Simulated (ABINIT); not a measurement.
A run of ABINIT 10.8.3 (patched build) is set up as follows.

File run.abi:

```
# Datasets: one volume each
ndtset 7
getwfk -1
scalecart1 3*0.9795861087
scalecart2 3*0.9864848297
scalecart3 3*0.9932883884
scalecart4 3*1.0000000000
scalecart5 3*1.0066227096
scalecart6 3*1.0131594038
scalecart7 3*1.0196128224

# Pseudopotentials
pp_dirpath "./"
pseudos "Fe.GGA_PBE-JTH.xml"

# Structure
acell 2.4993493153 2.4993493153 2.4993493153 Angstrom
rprim
    -0.5773502692     0.5773502692     0.5773502692
     0.5773502692    -0.5773502692     0.5773502692
     0.5773502692     0.5773502692    -0.5773502692
ntypat 1
znucl 26
natom 1
typat 1
xred
     0.0000000000     0.0000000000     0.0000000000

# Plane-wave basis
ecut 26.0
pawecutdg 48.0
pawxcdev 0

# k points
kptopt 1
ngkpt 13 13 13
nshiftk 1
shiftk 0.0 0.0 0.0

# Exchange and correlation
ixc 11

# Bands and occupations
nband 13
occopt 3
tsmear 0.05 eV

# Spin
nsppol 2
spinat
     0.0000000000     0.0000000000     3.0000000000

# SCF cycle
nstep 100
tolvrs 1.0e-9

# Output
iomode 3
prtwf 1
prtden 0
prteig 0
prtebands 0
```

Potentials or basis: JTH PAW PBE v2.0.

Launch:

```console
$ abinit run.abi > log 2>&1
```

Question: What does it give for the equilibrium volume?

Answer: 11.28 Å³/atom (rough: see the caveat).

Question: Estimate the bulk modulus.

Answer: 224 GPa (rough).

Energy against volume, from the lowest point:
```
volume (Å³/atom)  energy (meV/atom)
          11.298               0.00
          11.538               3.86
          11.778              13.14
          12.019              26.64
          12.259              43.32
          12.499              62.52
          12.740              82.68
```

Caveat: pressures at fixed basis lie under the slope of the energies; the fit is doubtful: noisy points or a state that changes with volume; the minimum lies near or beyond the end of the volumes run.

Cost: the PBE equation of state behind this took 4.1 min of wall time on one thread of Arm Neoverse V1. The host was shared with other jobs.
